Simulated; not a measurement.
**Al on a Ti site in TiO2**

Computed with a plane-wave PAW code (scalar-relativistic, PAW set soft_2): PBEsol, collinear spin where a state has unpaired electrons to hold, 420 eV cutoff, k-mesh 2×2×2 shifted by half a step.

The relaxed host crystal (Kohn–Sham gap 2.11 eV over the whole zone):

```
Ti O
1.0
    -1.88440    1.88440    4.77915
     1.88440   -1.88440    4.77915
     1.88440    1.88440   -4.77915
Ti O
2 4
Direct
  0.00000 0.00000 0.00000
  0.75000 0.25000 0.50000
  0.95743 0.45743 0.50000
  0.20743 0.20743 0.00000
  0.54257 0.04257 0.50000
  0.79257 0.79257 0.00000
```

Supercell of 30 atoms, rows of the matrix [[0,-2,-1],[-1,0,-2],[2,1,2]] times the cell vectors; Al on a Ti site at (0.000, 0.000, 0.000) in fractions of the cell above. Atoms are relaxed at the host's cell; charged cells sit in a uniform background.

Distances from the Al atom (Å), by shell of the perfect crystal:

```
shell      perfect crystal             charge 0            charge -1
  6 O  1.95 (1.93 to 1.98)  1.91 (1.90 to 1.93)  1.91 (1.90 to 1.93)
```

| charge | moment of the cell (μB) | moment on Al (μB) | gap of the cell on the mesh (eV) | carriers |
| --- | --- | --- | --- | --- |
| 0 | 1.00 | 0.00 | 0.00 | in a band of the host or near its edge |
| -1 | 0.00 | 0.00 | 2.40 | none in the bands |

On this mesh the host's own supercell has a gap of 2.33 eV.

At charge 0 a carrier lies in a band of the host or at its edge (levels aligned by the semicore states), so it isn't shown to be bound to the defect (semilocal functionals spread carriers too far and can miss a bound one), and no level is taken from that state.

No formation energy is given, since the neutral cell holds a carrier in a band.

Relaxed cell at charge -1:

```
TiO2 Al_Ti charge -1
1.0
    -5.6532    1.8844   -4.7792
    -1.8844   -5.6532    4.7792
     1.8844    5.6532    4.7792
Al Ti O
1 9 20
Direct
  0.4000 0.6000 0.8000
  0.9889 0.9916 0.9983
  0.8111 0.2094 0.6027
  0.5933 0.4017 0.1906
  0.2067 0.7973 0.4084
  0.6944 0.5470 0.6470
  0.2999 0.9474 0.8530
  0.1056 0.1526 0.4526
  0.9000 0.3500 0.0500
  0.5001 0.7530 0.2474
  0.6972 0.7596 0.8604
  0.2997 0.1536 0.0564
  0.1028 0.3632 0.6624
  0.9000 0.5563 0.2563
  0.5003 0.9566 0.4538
  0.5985 0.6079 0.4034
  0.2015 0.0050 0.6094
  0.0004 0.2087 0.2092
  0.7996 0.4088 0.8083
  0.4000 0.8014 0.0014
  0.6972 0.3436 0.4434
  0.3008 0.7376 0.6404
  0.1028 0.9462 0.2464
  0.9000 0.1437 0.8437
  0.4992 0.5396 0.0368
  0.4000 0.3986 0.5986
  0.9956 0.7906 0.7921
  0.8044 0.9966 0.3950
  0.5995 0.1908 0.9912
  0.2005 0.5917 0.1913
```

Caveats: semilocal functionals make gaps too small, which shifts levels too; small supercell, so energies and levels can be off by tenths of an eV; the atoms kept the symmetry of the start, so a distorted state could lie lower.

Run times: 6 of the runs behind this took 2.8 to 74 s of wall time each (median 14 s), on 8 threads of Arm Neoverse V1. Of these: PBEsol single point (30 atoms), 2.8 s; PBEsol cell relaxation (6 atoms), 11 s; PBEsol relaxation (2 runs, 30 atoms), 17 to 74 s each; PBEsol phonon run, 62 s. Launch command: `dft run input.yaml --threads 8 --pin off --max-ram 16384MiB --backend cpu --events-out ev --progress --plain --runs-dir out`. Each time covers all that its run computed. The machines were shared with other jobs. The program was a development build.
